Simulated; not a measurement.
TiS3:

```
Ti S
1.0
     4.94760    0.00000    0.00000
     0.00000    3.37870    0.00000
    -1.15954    0.00000    8.67071
Ti S
2 6
Cartesian
  2.5422 2.5340 7.3614
  1.2459 0.8447 1.3093
  0.1735 2.5340 2.8353
  3.6146 0.8447 5.8354
  0.0870 2.5340 8.2250
  3.7011 0.8447 0.4457
  2.2896 2.5340 2.8058
  1.4985 0.8447 5.8649
```

Base run:

```yaml
Program: an electronic-structure code
Functional: LDA
Potentials_or_basis: built-in PAW
Cutoff: "420 eV (not typed: the program's choice for these potentials)"
k_mesh: 5 × 6 × 3
Occupations: fermi-dirac, width 0.05 eV
Spin: no spin polarisation
```

Its results: band gap on the k mesh 0.20 eV, indirect (least direct gap 0.22 eV); pressure -5.3 GPa; largest force 1.235 eV/Å.

The run is repeated on the same cell with these changes: hubbard terms from none to Ti d U = 8 eV; hubbard projectors from none to ortho-atomic (the default). What comes out?

Band gap on the k mesh 0.72 eV, indirect (least direct gap 1.18 eV); pressure 0.0 GPa; largest force 0.948 eV/Å.

The U term pushes filled and empty states of the shell apart.

Caveats: odd divisions of the mesh miss points on the zone boundary, where band edges often lie, so the gap on the mesh can be too wide; the PAW data sets come from PBE, with cores solved anew for the run's functional, which leaves a small shift of forces and pressure; forces of over 1 eV/Å show positions far from the minimum, so gaps and moduli don't describe the material at rest (some runs).

A k mesh can miss the band edges.

Wall time of the runs with 8 atoms in the input: LDA single point, 3 s; LDA+U single point, 3.8 s. They ran on 4 threads of Arm Neoverse V2. Launch command: `dft run input.yaml --threads 4 --pin off --max-ram 11264MiB --backend cpu --events-out ev --progress --plain --runs-dir out`. The times give a sense of scale, and aren't a controlled comparison. The hosts were shared, so the times are rough. The program was a development build.
